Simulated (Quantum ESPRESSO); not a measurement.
# Hf (P6_3/mmc) in Quantum ESPRESSO: notebook, part 2 of 2

Quantum ESPRESSO 7.5. Earlier steps stand in the parts before.

**5. Single point, LDA, 21.93 Å³/atom**

The input, pw.in:

```
&CONTROL
  calculation = 'scf'
  prefix = 'pwscf'
  outdir = './tmp'
  pseudo_dir = './pseudo'
  tprnfor = .true.
  tstress = .true.
  disk_io = 'nowf'
/
&SYSTEM
  ibrav = 0
  nat = 2
  ntyp = 1
  ecutwfc = 45
  ecutrho = 360
  nbnd = 19
  occupations = 'smearing'
  smearing = 'fd'
  degauss = 0.00367493
/
&ELECTRONS
  conv_thr = 4d-10
  electron_maxstep = 120
  mixing_beta = 0.5
/
ATOMIC_SPECIES
Hf   178.4900 hf_lda_v1.uspp.F.UPF
CELL_PARAMETERS angstrom
   3.1752449911    0.0000000000    0.0000000000
  -1.5876224956    2.7498428256    0.0000000000
   0.0000000000    0.0000000000    5.0238540107
ATOMIC_POSITIONS crystal
Hf     0.6666666667    0.3333333333    0.7500000000
Hf     0.3333333333    0.6666666667    0.2500000000
K_POINTS automatic
10 10 5 0 0 0
```

Run with:

```bash
OMP_NUM_THREADS=1 mpirun -n 2 pw.x -nk 2 -in pw.in > pw.out
```

The run converged. Its results:

```
Free energy            : -4315.1297 eV
Pressure               : -5.8 GPa
Band gap on the k mesh : none (metal or under the smearing width)
```

**6. Single point, LDA, 22.38 Å³/atom**

pw.in: that of step 5 with these lines changed.

```diff
@@ -28,5 +28,5 @@
 CELL_PARAMETERS angstrom
-   3.1752449911    0.0000000000    0.0000000000
-  -1.5876224956    2.7498428256    0.0000000000
-   0.0000000000    0.0000000000    5.0238540107
+   3.1967000000    0.0000000000    0.0000000000
+  -1.5983500000    2.7684234083    0.0000000000
+   0.0000000000    0.0000000000    5.0578000000
 ATOMIC_POSITIONS crystal
```

Potentials or basis: GBRV 1.5 LDA.

Run with:

```bash
OMP_NUM_THREADS=1 mpirun -n 2 pw.x -nk 2 -in pw.in > pw.out
```

Results (log left out):

* Free energy: -4315.0939 eV
* Pressure: -7.7 GPa
* Band gap on the k mesh: none (metal or under the smearing width)

**7. Single point, LDA, 22.83 Å³/atom**

pw.in: that of step 6 with these lines changed.

```diff
@@ -28,5 +28,5 @@
 CELL_PARAMETERS angstrom
-   3.1967000000    0.0000000000    0.0000000000
-  -1.5983500000    2.7684234083    0.0000000000
-   0.0000000000    0.0000000000    5.0578000000
+   3.2178708157    0.0000000000    0.0000000000
+  -1.6089354078    2.7867578725    0.0000000000
+   0.0000000000    0.0000000000    5.0912963404
 ATOMIC_POSITIONS crystal
```

Run with:

```bash
OMP_NUM_THREADS=1 mpirun -n 2 pw.x -nk 2 -in pw.in > pw.out
```

Results (log left out):

* Free energy: -4315.0476 eV
* Pressure: -9.5 GPa
* Band gap on the k mesh: none (metal or under the smearing width)

**8. Single point, LDA, 23.28 Å³/atom**

pw.in: that of step 7 with these lines changed.

```diff
@@ -28,5 +28,5 @@
 CELL_PARAMETERS angstrom
-   3.2178708157    0.0000000000    0.0000000000
-  -1.6089354078    2.7867578725    0.0000000000
-   0.0000000000    0.0000000000    5.0912963404
+   3.2387666662    0.0000000000    0.0000000000
+  -1.6193833331    2.8048542099    0.0000000000
+   0.0000000000    0.0000000000    5.1243576326
 ATOMIC_POSITIONS crystal
```

Run with:

```bash
OMP_NUM_THREADS=1 mpirun -n 2 pw.x -nk 2 -in pw.in > pw.out
```

Results (log left out):

```
Free energy            : -4314.9916 eV
Pressure               : -11.2 GPa
Band gap on the k mesh : none (metal or under the smearing width)
```

**9. Single point, LDA, 23.72 Å³/atom**

pw.in: that of step 8 with these lines changed.

```diff
@@ -28,5 +28,5 @@
 CELL_PARAMETERS angstrom
-   3.2387666662    0.0000000000    0.0000000000
-  -1.6193833331    2.8048542099    0.0000000000
-   0.0000000000    0.0000000000    5.1243576326
+   3.2593963094    0.0000000000    0.0000000000
+  -1.6296981547    2.8227200050    0.0000000000
+   0.0000000000    0.0000000000    5.1569977332
 ATOMIC_POSITIONS crystal
```

Potentials or basis: GBRV 1.5 LDA.

Run with:

```bash
OMP_NUM_THREADS=1 mpirun -n 2 pw.x -nk 2 -in pw.in > pw.out
```

Results (log left out):

```yaml
Free_energy: -4314.9269 eV
Pressure: -12.6 GPa
Band_gap_on_the_k_mesh: none (metal or under the smearing width)
```

**10. Equation of state, LDA**

Potentials or basis: GBRV 1.5 LDA.

No new run: the results of the series are fitted here.

What came out:

```yaml
Equilibrium_volume: "20.89 Å³/atom (rough: see the caveat)"
Bulk_modulus_at_fixed_shape_and_positions: 121 GPa (rough)
```

Energy against volume, from the lowest point:
```tsv
volume (Å³/atom)	energy (meV/atom)
21.037	0.00
21.485	5.71
21.933	17.83
22.380	35.72
22.828	58.89
23.276	86.87
23.723	119.23
```

Caveat: the minimum lies near or beyond the end of the volumes run; the cell was scaled at fixed shape and fractional positions, which overstates the stiffness of a crystal with free parameters, most of all of layers and chains. The run has no spin-orbit coupling, so splittings on Hf are missing.

**11. For comparison**

An earlier run on the cell as given: functional PBEsol; potentials or basis GBRV 1.5 PBEsol; cutoff 612 eV; density cutoff 4898 eV; k mesh 10 × 10 × 5; occupations fermi-dirac, width 0.05 eV; no spin polarisation.

* Pressure: -3.9 GPa
* Band gap on the k mesh: none (metal or under the smearing width)

**12. Summary**

| task | level | potentials or basis | form of the LDA correlation | gap on the mesh (eV) | pressure (GPa) |
| --- | --- | --- | --- | --- | --- |
| band structure | PBEsol | GBRV 1.5 PBEsol | - | none | -3.9 |
| equation of state | LDA | GBRV 1.5 LDA | PZ81 | - | - |
| single point | PBEsol | GBRV 1.5 PBEsol | - | none | -3.9 |

Alike in all rows: no spin polarisation; cell as given; k mesh 10 × 10 × 5; cutoff (eV) 612; smearing fermi-dirac 0.05 eV.

Caveats: spin-orbit coupling is left out, which moves the levels of the heavy elements (some runs); the minimum lies near or beyond the end of the volumes run (some runs); the cell was scaled at fixed shape and fractional positions, which overstates the stiffness of a crystal with free parameters, most of all of layers and chains (some runs).

Absolute energies hang on the potentials; compare differences alone.
